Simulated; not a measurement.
A plane-wave DFT run (scalar-relativistic PAW potentials unless the input names others): input and command.

```yaml
crystal:
  lattice:
    - [0.0, 3.1533, 3.7017]
    - [3.1533, 0.0, 3.7017]
    - [3.1533, 3.1533, 0.0]
  atoms:
    - { symbol: Rb, position: [0.0, 0.0, 0.0] }
    - { symbol: Br, position: [0.5, 0.5, 0.5] }
basis:
  ecutwfc: 420
kpoints:
  mp_grid: { grid: [0, 6, 6] }
hamiltonian:
  xc: lda
scf:
  occupations: { method: gaussian, width: 0.05 }
  max_iter: 75
output:
  forces: true
  eigenvalues: true
  stress: true
```

```bash
dft run input.yaml --threads 1 --pin off --max-ram 1228MiB --backend cpu --events-out ev --progress --plain --runs-dir out
```

Question: What is wrong with this input?

Answer: The program refuses it, because of a mesh with a zero (kpoints.mp_grid.grid: [6, 6, 6] → [0, 6, 6]). With the sound run's settings it is accepted.

Abridged log:
```
Error: invalid value for `kpoints.mp_grid.grid`: each dimension must be in 1..=255
```